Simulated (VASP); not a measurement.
# CsI: forms and broadenings of the independent-particle spectrum

CsI, Pm-3m (no. 221), 2 atoms in the cell. PBE, independent-particle dielectric function; PAW potentials Cs_sv, I (PBE set).

## Input

INCAR.step1:
```
SYSTEM = CsI
PREC     = Accurate       ! precision mode
ENCUT    = 260            ! plane-wave cutoff, eV
ISMEAR   = 0              ! smearing method
SIGMA    = 0.02           ! smearing width, eV
EDIFF    = 1E-8           ! SCF threshold, eV
LASPH    = .TRUE.         ! aspherical terms in the spheres
KPAR     = 4            
LWAVE    = .FALSE.        ! write WAVECAR
LCHARG   = .FALSE.        ! write CHGCAR
LEPSILON = .TRUE.         ! dielectric tensor by DFPT
```

INCAR.step2, as INCAR.step1 but for:
```
- LWAVE = .FALSE.
- LEPSILON = .TRUE.
+ LWAVE = .TRUE.
+ NBANDS = 40
```

INCAR.step3, as INCAR.step2 but for:
```
- EDIFF = 1E-8
- LWAVE = .TRUE.
+ EDIFF = 1E-7
+ LWAVE = .FALSE.
+ LOPTICS = .TRUE.
+ NEDOS = 2000
+ CSHIFT = 0.1
+ ALGO = None
+ NELM = 1
+ ISTART = 1
```

INCAR.step4, as INCAR.step3 but for:
```
+ LNABLA = .TRUE.
```

INCAR.step5, as INCAR.step4 but for:
```
- LNABLA = .TRUE.
+ LPEAD = .TRUE.
+ IPEAD = 1
```

INCAR.step6, as INCAR.step5 but for:
```
- IPEAD = 1
+ IPEAD = 2
```

INCAR.step7 changes the same tag again: IPEAD = 4.

INCAR.step8, as INCAR.step7 but for:
```
- CSHIFT = 0.1
- LPEAD = .TRUE.
- IPEAD = 4
+ CSHIFT = 0.01
```

INCAR.step9, as INCAR.step8 but for:
```
- CSHIFT = 0.01
+ CSHIFT = 0.2
```

INCAR.step10 changes the same tag again: CSHIFT = 0.3.

INCAR.step11, as INCAR.step10 but for:
```
- ISMEAR = 0
- CSHIFT = 0.3
+ ISMEAR = -5
+ CSHIFT = 0.1
```

INCAR.step12, as INCAR.step11 but for:
```
- ISMEAR = -5
- SIGMA = 0.02
+ ISMEAR = 0
+ SIGMA = 0.2
```

INCAR.step13, as INCAR.step12 but for:
```
- SIGMA = 0.2
+ SIGMA = 0.02
+ OMEGAMAX = 12
```

INCAR.step14, as INCAR.step13 but for:
```
- OMEGAMAX = 12
+ OMEGAMAX = 60
```

KPOINTS:
```
k-points
0
Gamma
  10 10 10
```

POSCAR:
```
CsI
1.0
    4.5667000000      0.0000000000      0.0000000000
    0.0000000000      4.5667000000      0.0000000000
    0.0000000000      0.0000000000      4.5667000000
Cs I
1 1
Direct
    0.0000000000      0.0000000000      0.0000000000
    0.5000000000      0.5000000000      0.5000000000
```

Commands (each step's output is kept before the next begins):
```
cat potpaw_PBE.64/Cs_sv/POTCAR potpaw_PBE.64/I/POTCAR > POTCAR
cp INCAR.step1 INCAR
mpirun -np 4 vasp_std > vasp.out
rm WAVECAR CHG
cp INCAR.step2 INCAR
mpirun -np 4 vasp_std > vasp.out
cp INCAR.step3 INCAR
mpirun -np 4 vasp_std > vasp.out
cp INCAR.step4 INCAR
mpirun -np 4 vasp_std > vasp.out
cp INCAR.step5 INCAR
mpirun -np 4 vasp_std > vasp.out
cp INCAR.step6 INCAR
mpirun -np 4 vasp_std > vasp.out
cp INCAR.step7 INCAR
mpirun -np 4 vasp_std > vasp.out
cp INCAR.step8 INCAR
mpirun -np 4 vasp_std > vasp.out
cp INCAR.step9 INCAR
mpirun -np 4 vasp_std > vasp.out
cp INCAR.step10 INCAR
mpirun -np 4 vasp_std > vasp.out
cp INCAR.step11 INCAR
mpirun -np 4 vasp_std > vasp.out
cp INCAR.step12 INCAR
mpirun -np 4 vasp_std > vasp.out
cp INCAR.step13 INCAR
mpirun -np 4 vasp_std > vasp.out
cp INCAR.step14 INCAR
mpirun -np 4 vasp_std > vasp.out
```

## Result

- Direct gap on the mesh (eV): 3.97
- Gap on the mesh (eV): 3.88
- Bands: 40

One ground state, settings moved in the last step alone:

| Settings | ε at zero frequency | Mean energy of the absorption, weighted by Im ε (eV) | Time (s) |
|---|---|---|---|
| longitudinal form, CSHIFT 0.1 | 3.68 | 7.42 | 4 |
| transversal form (LNABLA) | 3.78 | 7.45 | 3 |
| finite differences (LPEAD), order 1 | 3.65 | 7.46 | 4 |
| finite differences (LPEAD), order 2 | 3.68 | 7.43 | 6 |
| finite differences (LPEAD), order 4 | 3.68 | 7.42 | 9 |
| CSHIFT 0.2 | 3.68 | 7.42 | 4 |
| CSHIFT 0.3 | 3.68 | 7.42 | 4 |
| tetrahedron method | 3.67 | 7.44 | 4 |
| SIGMA 0.2 | 3.69 | 7.43 | 5 |
| OMEGAMAX 12, which cuts the spectrum short | 3.15 | 7.35 | 4 |
| OMEGAMAX 60 | 3.68 | 7.42 | 3 |

The mean energy covers the spectrum up to 12 eV.

On the same mesh, density-functional perturbation theory with local fields gives ε = 3.35.

Limits: Spin-orbit coupling is left out, which can matter with atoms this heavy.

VASP 6.6.1 took 163 s on 4 cores (Intel Xeon Platinum 8259CL @ 2.50GHz (Skylake/Cascade Lake)), a shared host.
